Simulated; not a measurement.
MnSe:

```
Se Mn
1.0
     0.00000    2.91000    2.91000
     2.91000    0.00000    2.91000
     2.91000    2.91000    0.00000
Se Mn
1 1
Cartesian
  4.3650 4.3650 4.3650
  0.0000 0.0000 0.0000
```

Base run:

| Property | Result |
| --- | --- |
| Program | unnamed code |
| Functional | PBEsol |
| Potentials or basis | all-electron LAPW, inner shells corrected to Dirac's equation |
| Cutoff | 285 eV |
| Density cutoff | 1142 eV |
| Basis error allowed | 0.001 eV/atom |
| k mesh | 8 × 8 × 8 |
| Occupations | fermi-dirac, width 0.05 eV |
| Spin | collinear spin, ferromagnetic start |
| Starting moments | [0.0, 4.0] μB |

Its results: pressure -0.3 GPa; net moment 4.87 μB per cell; site moments Se +0.10; Mn +4.35 μB.

Question: The run is repeated on the same cell with these changes: potentials or basis from all-electron LAPW, inner shells corrected to Dirac's equation to all-electron LAPW, non-relativistic. What comes out?

Answer: Pressure 0.3 GPa; net moment 4.87 μB per cell; site moments Se +0.11; Mn +4.34 μB.

Caveats: a cell with one magnetic atom can't hold antiferromagnetic order, which such compounds often take; relativity is left out, which matters for the heavier elements (some runs).

Not every run made on this cell is shown here.

Timing: of two timed runs behind this (PBEsol band structure; inputs of 2 atoms), the shorter took 49 s of wall time and the longer 53 s, on 2 threads of Intel Xeon at 2.5 GHz (Skylake/Cascade Lake). Launch command: `dft run input.yaml --threads 2 --pin off --max-ram 6144MiB --backend cpu --events-out ev --progress --plain --runs-dir out`. The hosts were shared, and the program was a development build.
